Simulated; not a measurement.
# Ta2C: properties at the relaxed cell

Method: DFT PBE, scalar-relativistic, plane waves, PAW.

## Step 1: The starting structure

The structure is trigonal, space group P-3m1 (No. 164). Conventional cell: a = 3.122 Å, b = 3.122 Å, c = 4.962 Å, α = 90.00°, β = 90.00°, γ = 120.00°. Around Ta (site symmetry 3m) lie 3 C at 2.20 Å. Around C (site symmetry -3m) lie 6 Ta at 2.20 Å.

Structure file:

```cif
data_structure
_symmetry_space_group_name_H-M 'P-3m1'
_symmetry_Int_Tables_number 164
_cell_length_a 3.1216
_cell_length_b 3.1216
_cell_length_c 4.9616
_cell_angle_alpha 90.000
_cell_angle_beta 90.000
_cell_angle_gamma 120.000
_cell_volume 41.87
loop_
_atom_site_label
_atom_site_type_symbol
_atom_site_symmetry_multiplicity
_atom_site_Wyckoff_symbol
_atom_site_fract_x
_atom_site_fract_y
_atom_site_fract_z
_atom_site_occupancy
Ta1 Ta 2 d 0.33333 0.66667 0.25289 1
C1 C 1 a 0.00000 0.00000 0.00000 1
```

It is the result of an earlier relaxation at this level (volume 13.96 Å³/atom; gap on the mesh: none (metal)).

## Step 2: Bands, states and charges

Contents of input.yaml:

```yaml
crystal:
  lattice:
    - [3.1216111411, 0.0, 0.0]
    - [-1.5608055706, 2.7033945489, 0.0]
    - [0.0, 0.0, 4.9616083735]
  atoms:
    - { symbol: Ta, position: [0.3333333333, 0.6666666667, 0.252887541] }
    - { symbol: Ta, position: [0.6666666667, 0.3333333333, 0.747112459] }
    - { symbol: C, position: [0.0, 0.0, 0.0] }
basis:
  ecutwfc: 420
kpoints:
  mp_grid: { grid: [15, 15, 8] }
  band_path:
    path:
      - [[0.0, 0.0, 0.0], [0.5, 0.0, 0.0], [0.33333333, 0.33333333, 0.0], [0.0, 0.0, 0.0], [0.0, 0.0, 0.5], [0.5, 0.0, 0.5], [0.33333333, 0.33333333, 0.5], [0.0, 0.0, 0.5]]
      - [[0.5, 0.0, 0.5], [0.5, 0.0, 0.0]]
      - [[0.33333333, 0.33333333, 0.5], [0.33333333, 0.33333333, 0.0]]
    npoints: 14
hamiltonian:
  xc: pbe
scf:
  occupations: { method: gaussian, width: 0.1 }
  n_extra_bands: 7
output:
  forces: true
  stress: true
  eigenvalues: true
  populations: true
  dos: { projected: true, de: 0.02, nscf_kmesh: { grid: [23, 23, 12] } }
  bader: true
  write_density: true
  write_potential: true
  elf: true
  volumetric_format: npy
```

Command:

```sh
$ dft run input.yaml --threads 1 --pin off --max-ram 2560MiB --backend cpu --events-out ev --progress --plain --runs-dir out
```

**Question.** How long does this run take on 1 thread of AMD EPYC 9R45 (Zen 5), shared host, and how much memory does it need?

About 35 s, with a peak of 0.6 GiB.
